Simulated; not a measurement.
Crystal: Sr3SnO.

```
CELL_PARAMETERS angstrom
5.12000 0.00000 0.00000
0.00000 5.12000 0.00000
0.00000 0.00000 5.12000
ATOMIC_POSITIONS crystal
Sn 0.00000 0.00000 0.00000
Sr 0.50000 0.50000 0.00000
Sr 0.50000 0.00000 0.50000
Sr 0.00000 0.50000 0.50000
O 0.50000 0.50000 0.50000
```

- Program: an electronic-structure code
- Task: relaxation of cell and atoms
- Functional: RPBE
- Potentials or basis: built-in PAW
- Cutoff: 420 eV (not typed: the program's choice for these potentials)
- k mesh: 5 × 5 × 5
- Occupations: fermi-dirac, width 0.05 eV
- Spin: no spin polarisation

At the start: volume 26.84 Å³/atom.

Q: How do energy, volume and symmetry change on relaxing?

A: It ends after 7 steps and the volume is 28.82 Å³/atom (+7.4 %); space group Pm-3m (No. 221, to 0.05 Å).

The path:
| step | energy change (eV) | largest force (eV/Å) | volume (Å³) |
| --- | --- | --- | --- |
| 1 | 0.0000 | 0.0000 | 134.22 |
| 2 | -0.0620 | 0.0000 | 149.01 |
| 3 | -0.0868 | 0.0000 | 144.34 |
| 4 | -0.0873 | 0.0000 | 143.79 |
| 5 | -0.0945 | 0.0000 | 143.79 |
| 6 | -0.0944 | 0.0000 | 144.09 |
| 7 | -0.0946 | 0.0000 | 144.09 |

Final structure:
```
CELL_PARAMETERS angstrom
5.24261 0.00000 0.00000
0.00000 5.24261 0.00000
0.00000 0.00000 5.24261
ATOMIC_POSITIONS crystal
Sn 0.00000 0.00000 0.00000
Sr 0.50000 0.50000 0.00000
Sr 0.50000 0.00000 0.50000
Sr 0.00000 0.50000 0.50000
O 0.50000 0.50000 0.50000
```

Caveat: the plane-wave basis is chosen anew once the cell has moved, so the energies of steps on either side of that aren't comparable; the PAW data sets come from PBE, with cores solved anew for the run's functional, which leaves a small shift of forces and pressure.

The RPBE cell relaxation behind this (5 atoms in its input) took 8 s of wall time on 2 threads of AMD EPYC 7B13 (Zen 3), with a peak memory of 0.47 GiB. Launch command: `dft run input.yaml --threads 2 --pin off --max-ram 5120MiB --backend cpu --events-out ev --progress --plain --runs-dir out`. The host was shared with other jobs. The program was a development build.
